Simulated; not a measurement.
GdP:

```
Gd P
1.0
     0.00000    2.86994    2.86994
     2.86994    0.00000    2.86994
     2.86994    2.86994    0.00000
Gd P
1 1
Direct
  0.00000 0.00000 0.00000
  0.50000 0.50000 0.50000
```

The cell comes from a database or a generator and needn't be the stable form of this composition.

| Quantity | Value |
| --- | --- |
| Program | unnamed code |
| Task | relaxation of cell and atoms |
| Functional | PBEsol |
| Dispersion | D4 |
| Potentials or basis | built-in PAW |
| Cutoff | 420 eV (not typed: the program's choice for these potentials) |
| k mesh | 8 × 8 × 8 |
| Occupations | fermi-dirac, width 0.05 eV |
| Spin | collinear spin, ferromagnetic start |
| Starting moments | [7.0, 0.0] μB |

At the start: volume 23.64 Å³/atom.

**Question.** Where does the relaxation end?

**Answer.** It ends after 5 steps and the volume is 22.17 Å³/atom (-6.2 %); space group Fm-3m (No. 225, to 0.05 Å); moment 6.97 μB per cell.

Step by step:
```
step  energy change (eV)  largest force (eV/Å)  volume (Å³)
   1              0.0000                0.0000        47.28
   2             -0.0486                0.0000        44.61
   3             -0.0491                0.0000        44.31
   4             -0.0491                0.0000        44.34
   5             -0.0487                0.0000        44.34
```

Final structure:
```yaml
crystal:
  lattice:
    - [0.00000, 2.80919, 2.80919]
    - [2.80919, 0.00000, 2.80919]
    - [2.80919, 2.80919, 0.00000]
  atoms:
    - { symbol: Gd, position: [0.00000, 0.00000, 0.00000] }
    - { symbol: P, position: [0.50000, 0.50000, 0.50000] }
```

Caveat: the plane-wave basis is chosen anew once the cell has moved, so the energies of steps on either side of that aren't comparable; a cell with one magnetic atom can't hold antiferromagnetic order, which such compounds often take; without U or exact exchange the f levels are misplaced, which can shift volumes; pairwise dispersion overbinds metals, which lowers pressure and volume; the PAW data sets come from PBE, with cores solved anew for the run's functional, which leaves a small shift of forces and pressure.

The PBEsol+D4 cell relaxation behind this (2 atoms in its input) took 13 s (wall time) on 2 threads of Arm Neoverse V1, with a peak memory of 0.35 GiB. Launch command: `dft run input.yaml --threads 2 --pin off --max-ram 5632MiB --backend cpu --events-out ev --progress --plain --runs-dir out`. The host was shared, so the time is rough. The program was a development build.
